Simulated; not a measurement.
# HfRu: computed DOS

```cif
data_structure
_symmetry_space_group_name_H-M 'Pm-3m'
_symmetry_Int_Tables_number 221
_cell_length_a 3.2251
_cell_length_b 3.2251
_cell_length_c 3.2251
_cell_angle_alpha 90.000
_cell_angle_beta 90.000
_cell_angle_gamma 90.000
_cell_volume 33.55
loop_
_atom_site_label
_atom_site_type_symbol
_atom_site_symmetry_multiplicity
_atom_site_Wyckoff_symbol
_atom_site_fract_x
_atom_site_fract_y
_atom_site_fract_z
_atom_site_occupancy
Hf1 Hf 1 a 0.00000 0.00000 0.00000 1
Ru1 Ru 1 b 0.50000 0.50000 0.50000 1
```

The runs use the primitive cell with vectors (3.225, 0.000, 0.000), (0.000, 3.225, 0.000), (0.000, 0.000, 3.225) Å, to which the k mesh refers.

Symmetry: Pm-3m, No. 221, cubic system. Conventional cell: a = 3.225 Å, b = 3.225 Å, c = 3.225 Å, α = 90.00°, β = 90.00°, γ = 90.00°. Hf (site symmetry m-3m) is surrounded by 8 Ru at 2.79 Å. Around Ru (site symmetry m-3m) lie 8 Hf at 2.79 Å.

Structure from Materials Project entry mp-2802 (possibly hypothetical), not relaxed further.

No spin–orbit coupling, which matters for the heavy atoms here.

All numbers below come from an electronic-structure code, DFT, LDA, all-electron LAPW, scalar-relativistic.

The runs use a Γ-centred 10×10×10 k mesh, Fermi–Dirac smearing of 0.05 eV, basis error target 1 meV/atom, no spin polarisation.

States per eV and cell, averaged over 0.4 eV, from -5.8 to 4.0 eV, with energies (bin centres) from the Fermi level; empty bins are left out. The partial columns, the largest 4 alone, are projections on Löwdin-orthogonalised atomic shells (those that the program's projection atoms carry: the occupied ones and, for some elements, an empty d or f shell; other empty shells have no column), summed over atoms of an element. Weights on diffuse s and p shells depend on that basis and aren't pure angular character.

```
E (eV)  total  Ru 4d  Hf 5d  Ru 5s  Hf 6s
  -5.7   0.33   0.03   0.03   0.11   0.14
  -5.3   0.56   0.11   0.09   0.14   0.19
  -4.9   1.67   0.67   0.43   0.18   0.34
  -4.5   2.18   1.06   0.64   0.13   0.29
  -4.1   2.68   1.59   0.80   0.15   0.10
  -3.7   2.27   1.32   0.70   0.15   0.04
  -3.3   1.86   1.29   0.49   0.05   0.01
  -2.9   4.51   3.37   1.03   0.05   0.00
  -2.5   2.50   1.84   0.57   0.03   0.01
  -2.1   3.90   2.95   0.64   0.16   0.06
  -1.7   3.07   2.04   0.70   0.12   0.12
  -1.3   2.38   1.52   0.55   0.07   0.13
  -0.9   0.70   0.29   0.23   0.04   0.08
  -0.5   0.42   0.17   0.14   0.03   0.04
  -0.1   0.37   0.13   0.17   0.02   0.02
   0.3   0.76   0.42   0.28   0.02   0.01
   0.7   2.09   1.04   0.81   0.09   0.06
   1.1   2.62   1.00   1.32   0.09   0.10
   1.5   2.63   0.82   1.58   0.06   0.05
   1.9   2.56   0.61   1.65   0.11   0.04
   2.3   2.67   0.55   1.76   0.17   0.03
   2.7   1.34   0.21   1.02   0.04   0.02
   3.1   1.17   0.17   0.90   0.03   0.03
   3.5   0.83   0.13   0.61   0.03   0.03
   3.9   0.76   0.12   0.55   0.03   0.03
```

**Question.** Where is the centre of the filled Ru 4d states between -14 eV and the top of the filled states?

**Answer.** -2.78 eV from the Fermi level.

Cost: the run behind this (2 atoms in its input) took 61 s of wall time on one thread (processor not recorded). The program was a development build.
